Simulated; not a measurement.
Free-standing chains of the atoms of YAs, named by their start (strip: triangular double chain, ladder: square double chain); atoms and period are relaxed, and energies count from relaxed bulk YAs (Fm-3m, 23.74 Å³/atom, gap on the mesh 0.00 eV).

Computed with DFT PBEsol, scalar-relativistic, plane waves, PAW.

Settings: cutoff 420 eV, Γ-centred mesh 1×1×13 on the computed 2-atom cell, Gaussian smearing of 0.05 eV; collinear spin from starting moments 1.5 0.5 μB.

Start (dimerised chain):

```yaml
crystal:
  lattice:
    - [9.00000, 0.00000, 0.00000]
    - [0.00000, 9.30000, 0.00000]
    - [0.00000, 0.00000, 5.17312]
  atoms:
    - { symbol: Y, position: [0.50000, 0.50000, 0.00000] }
    - { symbol: As, position: [0.50000, 0.50000, 0.46500] }
```

Q: Give the relaxed structure and its energy.

A: The free energy falls by 104 meV/atom.

```
excess energy (eV per host atom) : 2.653
period (Å)                       : 5.241
gap on the mesh (eV)             : 0.39
size of the moment (μB per cell) : 0.00
```

Relaxed structure:
```yaml
crystal:
  lattice:
    - [9.00000, 0.00000, 0.00000]
    - [0.00000, 9.30000, 0.00000]
    - [0.00000, 0.00000, 5.24069]
  atoms:
    - { symbol: Y, position: [0.50000, 0.50000, 0.98248] }
    - { symbol: As, position: [0.50000, 0.50000, 0.48252] }
```

An odd mesh misses points on the zone edge, so a gap read on it can be too wide.

Each run keeps its start's symmetry and one magnetic start, so lower states can exist.

The run took 44 s on 2 threads of Arm Neoverse V1 (shared host), peak memory 0.63 GiB.